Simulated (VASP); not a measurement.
Input of a VASP 6.6.1 run:

File POSCAR:

```
SiC
1.0
    0.0000000000      2.1790000000      2.1790000000
    2.1790000000      0.0000000000      2.1790000000
    2.1790000000      2.1790000000      0.0000000000
Si C
1 1
Direct
    0.0000000000      0.0000000000      0.0000000000
    0.7500000000      0.7500000000      0.7500000000
```

Contents of INCAR.step1:

```
SYSTEM = SiC
  ALGO = Normal
  EDIFF = 1E-6
  ENCUT = 900
  GGA = PE
  ISIF = 2
  ISMEAR = -1
  LASPH = .True.
  LCHARG = .True.
  LREAL = .False.
  LWAVE = .False.
  NELM = 80
  PREC = Accurate
  SIGMA = 0.05
```

KPOINTS.step1

```
k-points
0
Gamma
  10 10 10
  0 0 0
```

Contents of INCAR.step2:

```
SYSTEM = SiC
  ALGO = Normal
  EDIFF = 1E-6
  ENCUT = 900
  GGA = PE
  ICHARG = 11
  ISIF = 2
  ISMEAR = 0
  LASPH = .True.
  LCHARG = .False.
  LREAL = .False.
  LWAVE = .False.
  NELM = 80
  PREC = Accurate
  SIGMA = 0.05
```

Contents of KPOINTS.step2:

```
path GXWKGLUWLK,UX
20
line-mode
reciprocal
 0.0000000000  0.0000000000  0.0000000000  G
 0.5000000000  0.0000000000  0.5000000000  X

 0.5000000000  0.0000000000  0.5000000000  X
 0.5000000000  0.2500000000  0.7500000000  W

 0.5000000000  0.2500000000  0.7500000000  W
 0.3750000000  0.3750000000  0.7500000000  K

 0.3750000000  0.3750000000  0.7500000000  K
 0.0000000000  0.0000000000  0.0000000000  G

 0.0000000000  0.0000000000  0.0000000000  G
 0.5000000000  0.5000000000  0.5000000000  L

 0.5000000000  0.5000000000  0.5000000000  L
 0.6250000000  0.2500000000  0.6250000000  U

 0.6250000000  0.2500000000  0.6250000000  U
 0.5000000000  0.2500000000  0.7500000000  W

 0.5000000000  0.2500000000  0.7500000000  W
 0.5000000000  0.5000000000  0.5000000000  L

 0.5000000000  0.5000000000  0.5000000000  L
 0.3750000000  0.3750000000  0.7500000000  K

 0.6250000000  0.2500000000  0.6250000000  U
 0.5000000000  0.0000000000  0.5000000000  X
```

Potentials or basis: VASP PAW PBE potentials, release 64 (Si, C).

The run is started by

```console
$ cat potpaw_PBE.64/Si/POTCAR potpaw_PBE.64/C/POTCAR > POTCAR
$ cp INCAR.step1 INCAR
$ cp KPOINTS.step1 KPOINTS
$ mpirun -np 1 vasp_std > vasp.out
$ cp INCAR.step2 INCAR
$ cp KPOINTS.step2 KPOINTS
$ mpirun -np 1 vasp_std > vasp.out
```

Q: Estimate the band gap along the path.

A: 1.36 eV, indirect (least direct gap 4.54 eV).

Q: What does it give for the band gap on the k mesh?

A: 1.36 eV, indirect (least direct gap 4.54 eV).

Levels at the corners of the path, in eV from the valence-band top:
| point | band 1 | band 2 | band 3 | band 4 | band 5 | band 6 | band 7 | band 8 |
| --- | --- | --- | --- | --- | --- | --- | --- | --- |
| Γ | -15.40 | 0.00 | 0.00 | 0.00 | 6.23 | 7.31 | 7.31 | 7.31 |
| X | -10.38 | -7.79 | -3.18 | -3.18 | 1.36 | 4.32 | 14.04 | 14.04 |
| X | -10.38 | -7.79 | -3.18 | -3.18 | 1.36 | 4.32 | 14.04 | 14.04 |
| W | -10.15 | -7.02 | -4.99 | -4.68 | 5.21 | 9.45 | 9.46 | 9.77 |
| W | -10.15 | -7.02 | -4.99 | -4.68 | 5.21 | 9.45 | 9.46 | 9.77 |
| K | -10.39 | -7.27 | -5.54 | -2.59 | 3.11 | 7.77 | 11.85 | 12.46 |
| K | -10.39 | -7.27 | -5.54 | -2.59 | 3.11 | 7.77 | 11.85 | 12.46 |
| Γ | -15.40 | 0.00 | 0.00 | 0.00 | 6.23 | 7.31 | 7.31 | 7.31 |
| Γ | -15.40 | 0.00 | 0.00 | 0.00 | 6.23 | 7.31 | 7.31 | 7.31 |
| L | -11.84 | -8.53 | -1.05 | -1.05 | 5.44 | 7.23 | 7.23 | 10.06 |
| L | -11.84 | -8.53 | -1.05 | -1.05 | 5.44 | 7.23 | 7.23 | 10.06 |
| U | -10.39 | -7.27 | -5.54 | -2.59 | 3.11 | 7.77 | 11.85 | 12.46 |
| U | -10.39 | -7.27 | -5.54 | -2.59 | 3.11 | 7.77 | 11.85 | 12.46 |
| W | -10.15 | -7.02 | -4.99 | -4.68 | 5.21 | 9.45 | 9.46 | 9.77 |
| W | -10.15 | -7.02 | -4.99 | -4.68 | 5.21 | 9.45 | 9.46 | 9.77 |
| L | -11.84 | -8.53 | -1.05 | -1.05 | 5.44 | 7.23 | 7.23 | 10.06 |
| L | -11.84 | -8.53 | -1.05 | -1.05 | 5.44 | 7.23 | 7.23 | 10.06 |
| K | -10.39 | -7.27 | -5.54 | -2.59 | 3.11 | 7.77 | 11.85 | 12.46 |
| U | -10.39 | -7.27 | -5.54 | -2.59 | 3.11 | 7.77 | 11.85 | 12.46 |
| X | -10.38 | -7.79 | -3.18 | -3.18 | 1.36 | 4.32 | 14.04 | 14.04 |

Caveat: the log is that of the step along the path at fixed density, whose energy, stress, charges and moments have no meaning.

**Measured values to compare with.**

“Insight into the structural, elastic and electronic properties of a new orthorhombic 6O-SiC polytype”, 2020, pmc:7200658 quotes, for a bulk crystal of SiC: band gap 2.4 eV (indirect).

Measured gap of SiC: 2.4 eV (indirect; quoted in “Insight into the structural, elastic and electronic properties of a new orthorhombic 6O-SiC polytype”, 2020, pmc:7200658). This calculation gives 1.36 eV (-1.04 eV). The value is that of PBE, without temperature or zero-point motion. Semilocal functionals fall short of measured gaps as a rule.

Timing: the PBE band structure behind this (2 atoms in its input) needed 64 s of wall time on one MPI rank of Intel Xeon Platinum 8259CL (Skylake/Cascade Lake). The host was shared with other jobs.
